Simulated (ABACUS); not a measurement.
Crystal: SiRu.

```
CELL_PARAMETERS angstrom
2.91612 0.00000 0.00000
0.00000 2.91612 0.00000
0.00000 0.00000 2.91612
ATOMIC_POSITIONS crystal
Ru 0.00000 0.00000 0.00000
Si 0.50000 0.50000 0.50000
```

The cell comes from a database or a generator and needn't be the stable form of this composition.

```yaml
Program: ABACUS 3.10.1
Task: single point
Functional: PBE
Potentials_or_basis: PseudoDojo NC SR 0.4.1 PBE standard
Cutoff: 1361 eV
Density_cutoff: 5442 eV
Basis: DZP LCAO (the cutoffs set its grid)
k_mesh: 9 × 9 × 9
Occupations: fermi-dirac, width 0.05 eV
Spin: no spin polarisation
```

On this cell: pressure 7.7 GPa; largest force zero by symmetry; band gap on the k mesh none (metal or under the smearing width).

The same run follows on a disturbed copy (atoms moved at random, drawn with an rms of 0.05 Å):

```
CELL_PARAMETERS angstrom
2.91612 0.00000 0.00000
0.00000 2.91612 0.00000
0.00000 0.00000 2.91612
ATOMIC_POSITIONS crystal
Ru 0.99324 0.98727 0.99249
Si 0.49619 0.51272 0.50974
```

**Question.** What does the disturbed cell give?

**Answer.** The energy (extrapolated to zero smearing) moves by +11.6 meV/atom; pressure 8.5 GPa; largest force 0.517 eV/Å; band gap on the k mesh none (metal or under the smearing width).

Forces in eV/Å, atoms in the order of the input:
```
Ru   0.050  0.425  0.290
Si  -0.050 -0.425 -0.290
```

Stress tensor (GPa, compression positive):
```
8.63 0.18 0.12
0.18 8.43 1.08
0.12 1.08 8.54
```

Caveats: the atomic orbitals were generated for these runs and aren't a published set; the basis of atomic orbitals isn't converged, which shifts pressures, moduli and gaps.

Of two timed runs behind this (PBE single point; inputs of 2 atoms), the shorter took 4 s of wall time and the longer 9.1 s, on 4 MPI ranks of AMD EPYC 7B13 (Zen 3). Launch command: `OMP_NUM_THREADS=1 mpirun -np 4 abacus > log`. The hosts were shared with other jobs, which can slow a run.
